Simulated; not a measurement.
# ZrSi: response properties, part 2 of 4

The task, for ZrSi: relax the cell, relax to small forces and stress, compute the phonons at Γ and, if it has a gap, its response to an electric field and compute the elastic constants.

DFT LDA, scalar-relativistic, plane waves, PAW.

### Step 4. A stricter relaxation, with the smearing for a metal

Response functions are second derivatives at a minimum, so forces and stress are first brought close to zero on the mesh and occupations that the response runs use.

The input, input.yaml:

```yaml
crystal:
  lattice:
    - [1.8528898185, -4.909796019, 0.0]
    - [1.8528898185, 4.909796019, 0.0]
    - [0.0, 0.0, 3.7175644564]
  atoms:
    - { symbol: Zr, position: [0.3547099032, 0.6452900968, 0.25] }
    - { symbol: Zr, position: [0.6452900968, 0.3547099032, 0.75] }
    - { symbol: Si, position: [0.0786537115, 0.9213462885, 0.25] }
    - { symbol: Si, position: [0.9213462885, 0.0786537115, 0.75] }
basis:
  ecutwfc: 420
kpoints:
  mp_grid: { grid: [12, 12, 12] }
hamiltonian:
  xc: lda
scf:
  occupations: { method: fermi_dirac, width: 0.15 }
output:
  forces: true
  stress: true
  eigenvalues: true
  write_density: true
  write_potential: true
  elf: true
  volumetric_format: npy
relax:
  adjacent_minimum: "off"
  f_tol: 0.001
  max_steps: 60
  cell: { stress_tol: 0.01 }
```

Started as:

```sh
> dft run input.yaml --threads 4 --pin off --max-ram 10240MiB --backend cpu --events-out ev --progress --plain --runs-dir out
```

Output:

```text
Warning: RAYON_NUM_THREADS=4 ignored (pool sized by the plan → 4); use --threads N
band count auto-derived: 21 (N_el = 32.0; filled up to band 16; 20 by the electrons, moments and atoms)
Engine: dft, aarch64-unknown-linux-gnu
Pseudopotentials: kind: paw
Pseudopotential: Zr, paw, valence charge 12, recommended cutoff 420 eV (normal), Zr.paw
Pseudopotential: Si, paw, valence charge 4, recommended cutoff 420 eV (normal), Si.paw
Functional definition: SPW92
  exchange = slater_x
  correlation = pw_c
Crystal: 4 atoms, lattice volume = 67.640 Å³
Basis set: ecut = 420 eV, 1343 PW (Γ)
Bands: 21, of which v1, the nominal top of the filled ones, is band 16 counted from 1 (15 counted from 0)
Symmetry: 8 space group operations
Space group: Cmcm (ITA 63), of the structure as read, at distance tolerance 4.1e-5 Å
k-points: 301 of 1728
Non-local potential: Zr, projectors of the file, l = 0: 3, l = 1: 2, l = 2: 2, l = 3: 2
Non-local potential: Si, projectors of the file, l = 0: 2, l = 1: 2, l = 2: 2
PAW form: soft (Blöchl's): semilocal exchange-correlation on the pseudo side does not see the compensation charge
PAW frozen core: Zr, regenerated for the run's functional, and the local potential with it (the file was generated under x = pbe(κ = 0.804, μ = 0.2195149727645171), c = pbe(β = 0.06672455060314922))
PAW frozen core: Si, regenerated for the run's functional, and the local potential with it (the file was generated under x = pbe(κ = 0.804, μ = 0.2195149727645171), c = pbe(β = 0.06672455060314922))
PAW one-centre angular grid: Zr, 590 points (default); XC on 64 Gauss nodes
PAW one-centre angular grid: Si, 110 points (default); XC on 64 Gauss nodes
Initial density: superposition of atomic densities (neutral atoms: chi_scale 0, normalization atom), corrected by the library's trained network
Initial wavefunctions: pseudopotential atomic-orbital guess
Functional: x = slater, c = lda
SCF iter   1: F=—  HF=-9376.382399 eV  |F-HF|=—  |Δ(HF+E_count)|=         —  Δρ=5.40e-3  dr2=1.75e-2  ethr=1.77e-3  ⟨swp⟩=5.0  Hψ=30589  notcnv=0
preconditioner: auto → Kerker (q_TF=auto, 2.408 Å⁻¹)  [metal: Δε(μ)=0.014 eV  Ē_g=6.214 eV  σ=0.150 eV  W_gap=0.02  n_scr=12 (ndim 8)  ℏωp=18.1 eV  f_vac=0.000  D(μ)=1.23/eV (n_scr^D=8)]
SCF iter   2: F=—  HF=-9376.379520 eV  |F-HF|=—  |Δ(HF+E_count)|=   2.88e-3  Δρ=2.99e-3  dr2=5.03e-3  ethr=5.47e-5  ⟨swp⟩=1.0  Hψ=8729  notcnv=0
SCF iter   3: F=—  HF=-9376.378479 eV  |F-HF|=—  |Δ(HF+E_count)|=   1.04e-3  Δρ=4.15e-4  dr2=1.14e-4  ethr=1.57e-5  ⟨swp⟩=2.4  Hψ=9051  notcnv=0
SCF iter   4: F=—  HF=-9376.378451 eV  |F-HF|=—  |Δ(HF+E_count)|=   2.81e-5  Δρ=6.59e-5  dr2=1.39e-6  ethr=3.55e-7  ⟨swp⟩=2.0  Hψ=8819  notcnv=0
SCF iter   5: F=—  HF=-9376.378451 eV  |F-HF|=—  |Δ(HF+E_count)|=   2.05e-7  Δρ=1.14e-5  dr2=1.01e-7  ethr=4.36e-9  ⟨swp⟩=2.3  Hψ=10666  notcnv=0
SCF iter   6: F=-9376.378451 eV  HF=-9376.378451 eV  |F-HF|=9.93e-10  |Δ(HF+E_count)|=   2.34e-8  Δρ=1.96e-6  dr2=2.64e-9  ethr=3.13e-10  ⟨swp⟩=8.0  Hψ=40548  notcnv=0
SCF 1 converged in 6 iterations: F = -9376.378451 eV  dr2 = 2.64e-9
relax step   1: F+E_penalty+E_count = -9376.37845072 eV  Δ(F+E_penalty+E_count) = +0.000e0 eV  max|allowed force component| = 2.705e-2 eV/Å  Δτ_max = 0.0000 Å  P = +0.125 GPa  Ω = 67.640 Å³  (6 SCF iters, dr2 threshold 1.00e-7 eV, accepted)
Crystal: 4 atoms, lattice volume = 67.794 Å³
Initial density: handed on by an earlier stage of this run
Initial wavefunctions: those handed on with the density
iter 1 solved again at ethr=7.82e-6 eV; its pass at ethr=3.10e-3 eV (dr2=2.50e-3 eV) is discarded
SCF iter   1: F=—  HF=-9376.378454 eV  |F-HF|=—  |Δ(HF+E_count)|=         —  Δρ=1.00e-3  dr2=2.55e-3  ethr=7.82e-6  ⟨swp⟩=2.2  Hψ=31943  notcnv=0
preconditioner: auto → Kerker (q_TF=auto, 2.407 Å⁻¹)  [metal: Δε(μ)=0.007 eV  Ē_g=6.232 eV  σ=0.150 eV  W_gap=0.01  n_scr=12 (ndim 8)  ℏωp=18.0 eV  f_vac=0.000  D(μ)=1.26/eV (n_scr^D=8)]
SCF iter   2: F=—  HF=-9376.378042 eV  |F-HF|=—  |Δ(HF+E_count)|=   4.12e-4  Δρ=6.21e-4  dr2=1.04e-3  ethr=7.82e-6  ⟨swp⟩=1.0  Hψ=6323  notcnv=0
SCF iter   3: F=—  HF=-9376.377744 eV  |F-HF|=—  |Δ(HF+E_count)|=   2.98e-4  Δρ=9.29e-5  dr2=7.12e-6  ethr=3.24e-6  ⟨swp⟩=2.0  Hψ=8491  notcnv=0
SCF iter   4: F=—  HF=-9376.377741 eV  |F-HF|=—  |Δ(HF+E_count)|=   3.12e-6  Δρ=1.72e-5  dr2=2.73e-7  ethr=2.23e-8  ⟨swp⟩=2.1  Hψ=9065  notcnv=0
SCF iter   5: F=-9376.377741 eV  HF=-9376.377741 eV  |F-HF|=3.98e-10  |Δ(HF+E_count)|=   7.67e-8  Δρ=2.81e-6  dr2=4.09e-9  ethr=3.54e-10  ⟨swp⟩=9.0  Hψ=43386  notcnv=0
SCF 2 converged in 5 iterations: F = -9376.377741 eV  dr2 = 4.09e-9
relax step   2: F+E_penalty+E_count = -9376.37774114 eV  Δ(F+E_penalty+E_count) = +7.096e-4 eV  max|allowed force component| = 9.040e-2 eV/Å  Δτ_max = 0.0097 Å  P = -0.137 GPa  Ω = 67.794 Å³  energy of the carried Pulay correction = -3.967e-5 eV  (5 SCF iters, dr2 threshold 1.13e-7 eV, rejected (line search))
Crystal: 4 atoms, lattice volume = 67.698 Å³
iter 1 solved again at ethr=4.35e-6 eV; its pass at ethr=3.10e-3 eV (dr2=1.39e-3 eV) is discarded
SCF iter   1: F=—  HF=-9376.378944 eV  |F-HF|=—  |Δ(HF+E_count)|=         —  Δρ=7.39e-4  dr2=1.41e-3  ethr=4.35e-6  ⟨swp⟩=2.2  Hψ=31430  notcnv=0
preconditioner: auto → Kerker (q_TF=auto, 2.408 Å⁻¹)  [metal: Δε(μ)=0.026 eV  Ē_g=6.231 eV  σ=0.150 eV  W_gap=0.04  n_scr=12 (ndim 8)  ℏωp=18.1 eV  f_vac=0.000  D(μ)=1.24/eV (n_scr^D=8)]
SCF iter   2: F=—  HF=-9376.378717 eV  |F-HF|=—  |Δ(HF+E_count)|=   2.27e-4  Δρ=4.60e-4  dr2=5.75e-4  ethr=4.35e-6  ⟨swp⟩=1.0  Hψ=6323  notcnv=0
SCF iter   3: F=—  HF=-9376.378553 eV  |F-HF|=—  |Δ(HF+E_count)|=   1.64e-4  Δρ=6.91e-5  dr2=3.72e-6  ethr=1.80e-6  ⟨swp⟩=2.0  Hψ=8503  notcnv=0
SCF iter   4: F=—  HF=-9376.378551 eV  |F-HF|=—  |Δ(HF+E_count)|=   1.72e-6  Δρ=1.32e-5  dr2=1.84e-7  ethr=1.16e-8  ⟨swp⟩=2.1  Hψ=9049  notcnv=0
SCF iter   5: F=—  HF=-9376.378551 eV  |F-HF|=—  |Δ(HF+E_count)|=   1.94e-7  Δρ=2.08e-6  dr2=2.27e-9  ethr=5.74e-10  ⟨swp⟩=2.4  Hψ=9600  notcnv=0
SCF iter   6: F=—  HF=-9376.378551 eV  |F-HF|=—  |Δ(HF+E_count)|=  6.00e-11  Δρ=4.89e-7  dr2=1.36e-10  ethr=7.10e-12  ⟨swp⟩=2.5  Hψ=10686  notcnv=0
SCF iter   7: F=—  HF=-9376.378551 eV  |F-HF|=—  |Δ(HF+E_count)|=  9.09e-12  Δρ=6.98e-8  dr2=3.58e-12  ethr=1.00e-12  ⟨swp⟩=1.0  Hψ=6367  notcnv=0
SCF iter   8: F=-9376.378551 eV  HF=-9376.378551 eV  |F-HF|=5.46e-12  |Δ(HF+E_count)|=  1.82e-12  Δρ=1.40e-8  dr2=9.12e-14  ethr=1.00e-12  ⟨swp⟩=5.0  Hψ=23664  notcnv=0
SCF 3 converged in 8 iterations: F = -9376.378551 eV  dr2 = 9.12e-14
relax step   3: F+E_penalty+E_count = -9376.37855103 eV  Δ(F+E_penalty+E_count) = -1.003e-4 eV  max|allowed force component| = 2.433e-3 eV/Å  Δτ_max = 0.0025 Å  P = +0.015 GPa  Ω = 67.698 Å³  energy of the carried Pulay correction = -1.492e-5 eV  (8 SCF iters, accepted)
Crystal: 4 atoms, lattice volume = 67.703 Å³
iter 1 solved again at ethr=6.59e-10 eV; its pass at ethr=3.10e-3 eV (dr2=2.11e-7 eV) is discarded
SCF iter   1: F=—  HF=-9376.378551 eV  |F-HF|=—  |Δ(HF+E_count)|=         —  Δρ=1.03e-5  dr2=2.52e-7  ethr=6.59e-10  ⟨swp⟩=2.1  Hψ=34729  notcnv=0
preconditioner: auto → Kerker (q_TF=auto, 2.408 Å⁻¹)  [metal: Δε(μ)=0.025 eV  Ē_g=6.233 eV  σ=0.150 eV  W_gap=0.04  n_scr=12 (ndim 8)  ℏωp=18.1 eV  f_vac=0.000  D(μ)=1.24/eV (n_scr^D=8)]
SCF iter   2: F=—  HF=-9376.378551 eV  |F-HF|=—  |Δ(HF+E_count)|=   4.51e-8  Δρ=5.94e-6  dr2=8.62e-8  ethr=6.59e-10  ⟨swp⟩=1.2  Hψ=6582  notcnv=0
SCF iter   3: F=—  HF=-9376.378551 eV  |F-HF|=—  |Δ(HF+E_count)|=   2.45e-8  Δρ=8.12e-7  dr2=1.35e-9  ethr=2.69e-10  ⟨swp⟩=2.0  Hψ=8441  notcnv=0
SCF iter   4: F=-9376.378551 eV  HF=-9376.378551 eV  |F-HF|=3.09e-11  |Δ(HF+E_count)|=  4.60e-10  Δρ=2.18e-7  dr2=5.34e-11  ethr=4.16e-12  ⟨swp⟩=6.0  Hψ=30204  notcnv=0
SCF 4 converged in 4 iterations: F = -9376.378551 eV  dr2 = 5.34e-11
relax step   4: F+E_penalty+E_count = -9376.37855056 eV  Δ(F+E_penalty+E_count) = +4.611e-7 eV  max|allowed force component| = 1.003e-3 eV/Å  Δτ_max = 0.0001 Å  P = +0.002 GPa  Ω = 67.703 Å³  energy of the carried Pulay correction = -1.629e-5 eV  (4 SCF iters, dr2 threshold 1.33e-9 eV, accepted)
Crystal: 4 atoms, lattice volume = 67.702 Å³
iter 1 solved again at ethr=9.90e-10 eV; its pass at ethr=3.10e-3 eV (dr2=3.17e-7 eV) is discarded
SCF iter   1: F=—  HF=-9376.378551 eV  |F-HF|=—  |Δ(HF+E_count)|=         —  Δρ=1.38e-5  dr2=3.39e-7  ethr=9.90e-10  ⟨swp⟩=2.0  Hψ=34769  notcnv=0
SCF iter   2: F=—  HF=-9376.378551 eV  |F-HF|=—  |Δ(HF+E_count)|=   6.40e-8  Δρ=8.12e-6  dr2=1.18e-7  ethr=9.90e-10  ⟨swp⟩=1.1  Hψ=6339  notcnv=0
SCF iter   3: F=—  HF=-9376.378551 eV  |F-HF|=—  |Δ(HF+E_count)|=   3.78e-8  Δρ=1.02e-6  dr2=1.56e-9  ethr=3.68e-10  ⟨swp⟩=2.0  Hψ=8473  notcnv=0
SCF iter   4: F=-9376.378551 eV  HF=-9376.378551 eV  |F-HF|=1.82e-11  |Δ(HF+E_count)|=  6.22e-10  Δρ=2.47e-7  dr2=4.13e-11  ethr=1.00e-12  ⟨swp⟩=4.2  Hψ=31405  notcnv=0
SCF 5 converged in 4 iterations: F = -9376.378551 eV  dr2 = 4.13e-11
relax step   5: F+E_penalty+E_count = -9376.37855077 eV  Δ(F+E_penalty+E_count) = -2.073e-7 eV  max|allowed force component| = 5.046e-4 eV/Å  Δτ_max = 0.0001 Å  P = +0.005 GPa  Ω = 67.702 Å³  energy of the carried Pulay correction = -1.607e-5 eV  (4 SCF iters, dr2 threshold 6.28e-11 eV, rejected (line search))
Crystal: 4 atoms, lattice volume = 67.704 Å³
iter 1 solved again at ethr=1.47e-10 eV; its pass at ethr=3.10e-3 eV (dr2=4.70e-8 eV) is discarded
SCF iter   1: F=—  HF=-9376.378551 eV  |F-HF|=—  |Δ(HF+E_count)|=         —  Δρ=6.85e-6  dr2=5.60e-8  ethr=1.47e-10  ⟨swp⟩=2.8  Hψ=35431  notcnv=0
SCF iter   2: F=—  HF=-9376.378550 eV  |F-HF|=—  |Δ(HF+E_count)|=   1.20e-8  Δρ=4.05e-6  dr2=2.04e-8  ethr=1.47e-10  ⟨swp⟩=1.1  Hψ=6337  notcnv=0
SCF iter   3: F=—  HF=-9376.378550 eV  |F-HF|=—  |Δ(HF+E_count)|=   7.24e-9  Δρ=4.44e-7  dr2=1.63e-10  ethr=6.37e-11  ⟨swp⟩=2.0  Hψ=8576  notcnv=0
SCF iter   4: F=—  HF=-9376.378550 eV  |F-HF|=—  |Δ(HF+E_count)|=  7.09e-11  Δρ=9.14e-8  dr2=4.65e-12  ethr=1.00e-12  ⟨swp⟩=2.5  Hψ=8922  notcnv=0
SCF iter   5: F=-9376.378550 eV  HF=-9376.378550 eV  |F-HF|=3.64e-12  |Δ(HF+E_count)|=  3.64e-12  Δρ=1.63e-8  dr2=1.75e-13  ethr=1.00e-12  ⟨swp⟩=4.8  Hψ=23110  notcnv=0
SCF 6 converged in 5 iterations: F = -9376.378550 eV  dr2 = 1.75e-13
relax step   6: F+E_penalty+E_count = -9376.37855049 eV  Δ(F+E_penalty+E_count) = +7.870e-8 eV  max|allowed force component| = 2.920e-5 eV/Å  Δτ_max = 0.0001 Å  P = +0.000 GPa  Ω = 67.704 Å³  energy of the carried Pulay correction = -1.655e-5 eV  (5 SCF iters, accepted)
Initial wavefunctions: pseudopotential atomic-orbital guess (no wavefunctions were taken with the density)
iter 1 solved again at ethr=1.11e-7 eV; its pass at ethr=3.10e-3 eV (dr2=3.57e-5 eV) is discarded
SCF iter   1: F=—  HF=-9376.378568 eV  |F-HF|=—  |Δ(HF+E_count)|=         —  Δρ=3.39e-6  dr2=2.48e-10  ethr=1.11e-7  ⟨swp⟩=3.0  Hψ=49750  notcnv=0
eigensolver tolerance schedule: the retry pair's looser diagonalisation over-reported the residual by 143714.62 of it (diagonalisation noise at an unbounded share of the residual, at the tolerance the schedule requests for it); recorded, not acted on — ethr = c·dr2/N_el stays at c = 1.0e-1
SCF iter   2: F=—  HF=-9376.378568 eV  |F-HF|=—  |Δ(HF+E_count)|=   1.15e-8  Δρ=1.73e-6  dr2=6.80e-11  ethr=1.00e-12  ⟨swp⟩=3.2  Hψ=14313  notcnv=0
SCF iter   3: F=-9376.378568 eV  HF=-9376.378568 eV  |F-HF|=0.00e0  |Δ(HF+E_count)|=  9.57e-10  Δρ=6.31e-8  dr2=1.09e-12  ethr=1.00e-12  ⟨swp⟩=4.3  Hψ=28430  notcnv=0
SCF 7 converged in 3 iterations: F = -9376.378568 eV  dr2 = 1.09e-12
relax step   7: F+E_penalty+E_count = -9376.37856793 eV  Δ(F+E_penalty+E_count) = -1.744e-5 eV  max|allowed force component| = 3.249e-5 eV/Å  Δτ_max = 0.0000 Å  P = +0.001 GPa  Ω = 67.704 Å³  stress off target by 2.37e-3 GPa  SCF on the basis re-selected at this cell (its energy is not comparable with the rows above)  (3 SCF iters)
basis re-selected at this cell: Δ(F+E_penalty+E_count) = -1.744e-5 eV, ΔP = +0.000 GPa vs the last step (what re-selecting the basis moved, of the pressure what is left beyond the Pulay correction that the steps carried, after the strain that the cell walked since its last selection, with what the two solves' SCF thresholds leave and, on support functions, any second-order correction that the steps lacked; it is no measure of the basis error at this ecutwfc). This SCF's stress stands 2.37e-3 GPa from its target on what of the cell is left free (relax.cell.stress_tol is 1.00e-2 GPa) and its largest allowed force component is 3.25e-5 eV/Å (relax.f_tol is 1.00e-3 eV/Å): within both
SCF converged after 3 iterations
Free energy (F): -9376.378568 eV
Harris-Foulkes:  -9376.378568 eV  (|F-HF|=0.00e0)
Internal energy: -9376.281893 eV  (E = F + TS)
E sigma→0 (E₀):  -9376.330230 eV
Entropy (-TS):   -0.096675 eV (-24.169 meV/atom)
Fermi energy:    13.947039 eV
--- Per-component energies (eV) ---
  E_band       = -131.768846
  E_kinetic    = 758.770764
  E_local      = -1312.080446  (includes V_loc(G=0)·N_el)
  E_nonlocal   = 221.775767
  E_hartree    = 428.166059
  E_xc         = -436.632952
  E_vxc        = -483.385159  (∫ρ·V_xc dr)
  E_paw        = -6671.002183  (= ΣΔE_a)
  E_vpaw       = -173.181913  (= ΣTr[D̂ρ^β])
  E_aug_tail   = 0.000057  (compensation charges beyond the density's cutoff)
  E_ewald      = -2366.188421
  E_core_change = 0.909463  (= ΣΔE_core)
  E_smearing   = -0.096675  (= −TS)
  E_closure    = 0.000000  (closes the sum)
  Σ components = -9376.378568   (vs F -9376.378568, Δ=0.00e0)
--- Forces (eV/Å), atoms counted from 1 ---
  atom   1  Zr     0.00000000     0.00003249     0.00000000
  atom   2  Zr     0.00000000    -0.00003249     0.00000000
  atom   3  Si     0.00000000     0.00002894     0.00000000
  atom   4  Si     0.00000000    -0.00002894     0.00000000
  max |Σ_I F_I| component: 6.78e-21 eV/Å
--- Stress (GPa, compression-positive) ---
        0.002366       0.000000       0.000000
        0.000000       0.000660       0.000000
        0.000000       0.000000      -0.001227
  P = ⅓ Tr σ = 0.0006 GPa (0.006 kbar)
--- Band table (eV; the first three rows and the last of 301) ---
  k-point 0: bands = ["-34.5026", "-34.4160", "-12.8638", "-12.6846", "-12.6516", "-12.5217", "-12.4302", "-12.4045", "2.4560", "6.9722", "10.6063", "11.2784", "11.4093", "11.5476", "13.1591", "14.4754", "14.4800", "15.1321", "15.4815", "16.0936", "16.3270"]
  k-point 1: bands = ["-34.5006", "-34.4169", "-12.8556", "-12.6921", "-12.6483", "-12.5228", "-12.4455", "-12.4103", "2.5380", "7.0101", "10.5764", "10.6682", "11.5024", "11.9775", "13.0438", "13.9866", "14.4295", "15.2033", "15.8520", "15.9983", "16.4564"]
  k-point 2: bands = ["-34.4948", "-34.4197", "-12.8320", "-12.7117", "-12.6388", "-12.5262", "-12.4876", "-12.4281", "2.7803", "7.0783", "9.7962", "10.8404", "11.3901", "12.4206", "12.6998", "13.2378", "14.3897", "15.4051", "15.9478", "16.2689", "16.6704"]
  k-point 300: bands = ["-34.4509", "-34.4509", "-12.9189", "-12.9189", "-12.5707", "-12.5707", "-12.4212", "-12.4212", "5.4258", "5.4258", "9.1877", "9.1877", "12.0116", "12.0116", "12.6720", "12.6720", "14.5930", "14.5930", "15.4858", "15.4858", "17.0788"]
--- Relaxed structure (6 steps of the walk, 4 accepted, 1 SCFs on fresh bases) ---
  F+E_penalty+E_count = -9376.37856793 eV   max|allowed force component| = 3.249e-5 eV/Å   (the final SCF, on the basis selected at the relaxed cell)
  cell:  # Å, volume = 67.7041 Å³
    - [1.8548461711956705, -4.908228972031014, 0.0]
    - [1.8548461711956705, 4.908228972031014, 0.0]
    - [0.0, 0.0, 3.7183650513391484]
  atoms:
    - { symbol: Zr, position: [0.3549622699391132, 0.645037730060887, 0.25] }
    - { symbol: Zr, position: [0.645037730060887, 0.3549622699391132, 0.75] }
    - { symbol: Si, position: [0.0787107709184241, 0.921289229081576, 0.25] }
    - { symbol: Si, position: [0.921289229081576, 0.0787107709184241, 0.75] }
```

Run time: 48 s. Hardware: 4 threads of an Arm CPU, shared host; peak memory 0.66 GiB.

Relaxation path:

| step | energy from step 1 (eV/cell) | largest force component (eV/Å) | pressure (GPa) | volume (Å³) |
| --- | --- | --- | --- | --- |
| 1 | 0.0000 | 0.0271 | 0.13 | 67.64 |
| 2 | 0.0007 | 0.0904 | -0.14 | 67.79 |
| 3 | -0.0001 | 0.0024 | 0.01 | 67.70 |
| 4 | -0.0001 | 0.0010 | 0.00 | 67.70 |
| 5 | -0.0001 | 0.0005 | 0.01 | 67.70 |
| 6 | -0.0001 | 0.0000 | 0.00 | 67.70 |
| 7 | -0.0001 | 0.0000 | 0.00 | 67.70 |

Step 1 is the start. Step 7 repeats the geometry before it on a plane-wave basis chosen anew for that cell, so its energy need not be comparable with the rows above. Steps 2, 5 were tried and not accepted.

Lengths and angles in the start's conventional setting:

|  | before | after | change |
| --- | --- | --- | --- |
| a (Å) | 3.706 | 3.710 | +0.1 % |
| b (Å) | 9.820 | 9.816 | 0.0 % |
| c (Å) | 3.718 | 3.718 | 0.0 % |
| volume (Å³/atom) | 16.91 | 16.93 | +0.1 % |
| shortest distance (Å) | 2.417 | 2.418 | 0.0 % |
| space group (0.01 Å) | Cmcm | Cmcm | same |

The run keeps the 8 symmetry operations of the start, so it could not have lowered the symmetry.

The maps below are laid out on this run's own conventional cell (a, b, c = 3.710, 9.816, 3.718 Å).

Density in a lattice plane of the grid's cell (edges 9.82 and 3.72 Å, at 0.000 of the third edge), which holds Zr and Si.

Values in e/Å³, 6 rows by 12 columns:
```
0.41 0.16 0.41 0.48 3.96 2.37 0.17 0.16 0.14 0.13 0.15 0.22
0.41 0.16 0.41 0.48 3.96 2.37 0.17 0.16 0.14 0.13 0.15 0.22
0.44 0.40 0.27 0.19 0.67 0.36 0.16 0.36 0.67 0.19 0.27 0.40
0.41 0.22 0.15 0.13 0.14 0.16 0.17 2.37 3.96 0.48 0.41 0.16
0.41 0.22 0.15 0.13 0.14 0.16 0.17 2.37 3.96 0.48 0.41 0.16
0.44 0.40 0.27 0.19 0.67 0.36 0.16 0.36 0.67 0.19 0.27 0.40
```
Columns run along the first of these edges and rows up along the second, over one cell in 12 and 6 even steps from the bottom left corner. Atoms in the plane (fractional): Zr at (0.65, 0.25), Zr at (0.35, 0.75), Si at (0.92, 0.25), Si at (0.08, 0.75).

ELF in the same plane.

Ten even steps from ' ' (0.13) to '@' (0.79):
```
##==::**@@==..%%@@@@%%....::..    ..--++++++++##
++  ++--%%==::@@....@@::  ----::::--====--::--++
##==::**@@==..%%@@@@%%....::..    ..--++++++++##
@@%%%%@@%%++....==--    ..    --==....++%%@@%%%%
####++++++++--..    ..::....%%@@@@%%..==@@**::==
++++--::--====--::::----  ::@@....@@::==%%--++  
####++++++++--..    ..::....%%@@@@%%..==@@**::==
@@%%%%@@%%++....==--    ..    --==....++%%@@%%%%
```
Columns run along the first of these edges and rows up along the second, over one cell in 24 and 8 even steps from the bottom left corner. Atoms in the plane (fractional): Zr at (0.65, 0.25), Zr at (0.35, 0.75), Si at (0.92, 0.25), Si at (0.08, 0.75).

Both are smooth fields of the valence electrons: close to the nuclei they are not physical.

Maxima of ELF outside the ion cores: 0.80 beside Si, off the lines to its neighbours, 1.0 Å from Si; 0.74 on the Si–Si line, 1.2 Å from Si; 0.46 between the atoms, 2.1 Å from Zr.

[end of part 2 of 4]
